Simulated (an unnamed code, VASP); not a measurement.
**InHO2: VASP beside the unnamed code**

INCAR

```
PREC = Accurate ; ENCUT = 520
EDIFF = 1E-6 ; ISMEAR = 0
SIGMA = 0.1 ; LREAL = False
LASPH = True ; NELM = 100
ALGO = Fast ; ISIF = 2
LWAVE = False ; LCHARG = False
GGA = PE ; NBANDS = 36
```

File KPOINTS:

```
Automatic mesh
0
Gamma
  6 4 4
```

Contents of POSCAR:

```
InHO2
1.0
    3.2700000000      0.0000000000      0.0000000000
    0.0000000000      4.5600000000      0.0000000000
    0.0000000000      0.0000000000      5.2600000000
In H O
2 2 4
Direct
    0.0000000000      0.7356200000      0.0000000000
    0.5000000000      0.2643800000      0.5000000000
    0.0000000000      0.7870000000      0.4800000000
    0.5000000000      0.2130000000      0.9800000000
    0.0000000000      0.9820000000      0.3640000000
    0.5000000000      0.0180000000      0.8640000000
    0.0000000000      0.5220000000      0.6380000000
    0.5000000000      0.4780000000      0.1380000000
```

Input for the unnamed code:

```yaml
crystal:
  lattice:
    - [3.27, 0.0, 0.0]
    - [0.0, 4.56, 0.0]
    - [0.0, 0.0, 5.26]
  atoms:
    - { symbol: In, position: [0.0, 0.73562, 0.0] }
    - { symbol: In, position: [0.5, 0.26438, 0.5] }
    - { symbol: H, position: [0.0, 0.787, 0.48] }
    - { symbol: H, position: [0.5, 0.213, 0.98] }
    - { symbol: O, position: [0.0, 0.982, 0.364] }
    - { symbol: O, position: [0.5, 0.018, 0.864] }
    - { symbol: O, position: [0.0, 0.522, 0.638] }
    - { symbol: O, position: [0.5, 0.478, 0.138] }
basis:
  ecutwfc: 420
kpoints:
  mp_grid: { grid: [6, 4, 4] }
hamiltonian:
  xc: pbe
scf:
  occupations: { method: gaussian, width: 0.1 }
output:
  forces: true
  stress: true
  eigenvalues: true
```

Alike in both runs: task single point; functional PBE; k mesh 6 × 4 × 4; occupations gaussian, width 0.1 eV; no spin polarisation.

|  | VASP | unnamed code |
| --- | --- | --- |
| version | VASP 6.6.1 | unnamed code |
| potentials or method | VASP PAW PBE potentials, release 64 (In_d, H, O) | scalar-relativistic, plane waves, PAW |
| plane-wave cutoff (eV) | 520 | 420 |
| valence electrons in the cell | 52 | 52 |

VASP gave:

```
gap on the k mesh at the Fermi level (eV)       : 2.17
least direct gap on the mesh (eV)               : 2.17
pressure (GPa)                                  : 8.0
largest component of the traceless stress (GPa) : 2.12
rms of the force components (eV/Å)              : 0.254
```

**Question.** What did the unnamed code give for the same quantities?

**Answer.** gap on the k mesh at the Fermi level (eV): 2.17; least direct gap on the mesh (eV): 2.17; pressure (GPa): 7.6; largest component of the traceless stress (GPa): 2.14; rms of the force components (eV/Å): 0.272.

Atom by atom the forces differ by 0.034 eV/Å (rms over components). The functional is the same, so the differences come from potentials, cutoffs and numerics.

Caveats: spin-orbit coupling is left out, which moves the levels of the heavy elements. As with any semilocal functional, this PBE gap is likely too small.

Run times:

|  | VASP | unnamed code |
| --- | --- | --- |
| wall time | not given | 7.8 s |
| run on | 1 core | 1 thread |
| processor | AMD EPYC 7R13 (Zen 3) | Arm Neoverse V1 |
| launch command | `mpirun -np 1 vasp_std > vasp.out` | `dft run input.yaml --threads 1 --pin off --max-ram 2560MiB --backend cpu --events-out ev --progress --plain --runs-dir out` |

Each time is that of a single run on a shared host, so it is rough. A run may also have computed things that aren't shown. The unnamed code was a development build.
